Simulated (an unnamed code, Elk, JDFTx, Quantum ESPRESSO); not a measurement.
**PBE, LDA, PBEsol against experiment: the bulk modulus of 6 crystals**

Computed bulk modulus (GPa) beside measured values. Moduli come from Birch-Murnaghan fits over scaled cells with fixed shape and fractions. Spin polarisation and spin-orbit coupling are off unless named.

- PBE: Quantum ESPRESSO (SSSP 1.3 efficiency PBE) for SiC, BAs, GaP, BN; the unnamed code (all-electron LAPW, scalar-relativistic) for C; JDFTx (PseudoDojo-SR-PBE-0.5-standard) for BP; cutoffs 748 to 1034 eV for plane waves; k meshes of 512 to 2197 points
- LDA: Quantum ESPRESSO (PseudoDojo 0.4.1 SR LDA standard) for SiC, BAs, C, GaP, BN; Elk (all-electron APW+lo, large basis) for BP; cutoffs 1088 to 1143 eV for plane waves; k meshes of 512 to 2197 points
- PBEsol: Quantum ESPRESSO (PseudoDojo 0.4.1 SR PBEsol standard) for SiC, BAs, C, GaP, BN; JDFTx (PseudoDojo-SR-PBEsol-0.4.1-standard) for BP; cutoffs 1034 to 1143 eV; k meshes of 512 to 2197 points

```csv
crystal,measured,T (K),source,PBE,LDA,PBEsol
SiC (F-43m),228,300,[1],212.9,228.2,220.6
BAs (F-43m),148,-,[2],132.0,146.8,140.2
C (Fd-3m),443,-,[3],433.5,465.3,449.2
BP (F-43m),174,300,[4],?,175.8,168.8
GaP (F-43m),87.5,-,[5],?,90.1,84.7
BN (F-43m),395,300,[6],?,400.5,385.2
```

Measured values as reported or quoted in: [1] arxiv:1808.08201. [2] arxiv:1911.11281, doi:10.1063/1.5116025. [3] arxiv:1701.05631. [4] arxiv:1901.06272. [5] arxiv:1709.06667. [6] arxiv:1208.3664. A dash under T means that the source gives none. Most values rest on one paper, and a large miss can be the paper's sample or method.

Problem. What would PBE give where the table is open?

Solution. BP 161.2; GaP 76.8; BN 371.5 GPa. Over all rows, as printed, its mean signed error is -7.5 % and its mean absolute error 7.5 %. The runs are for a static lattice, while the measurements hold temperature and zero-point motion. LDA stands for any of its common fits to the electron gas. Columns can differ in programs, potentials, basis sets and cutoffs within a row, which adds scatter of its own. Where several set-ups ran one level, the entry is one near their median; a run lay far from it for BAs.

Wall time with 2 atoms in the input: PBE equation of state in the unnamed code, 43 s on one thread. Each time covers all that its run computed. The hosts were shared, so the times are rough. The unnamed code was a development build. Quantum ESPRESSO was version 7.5.
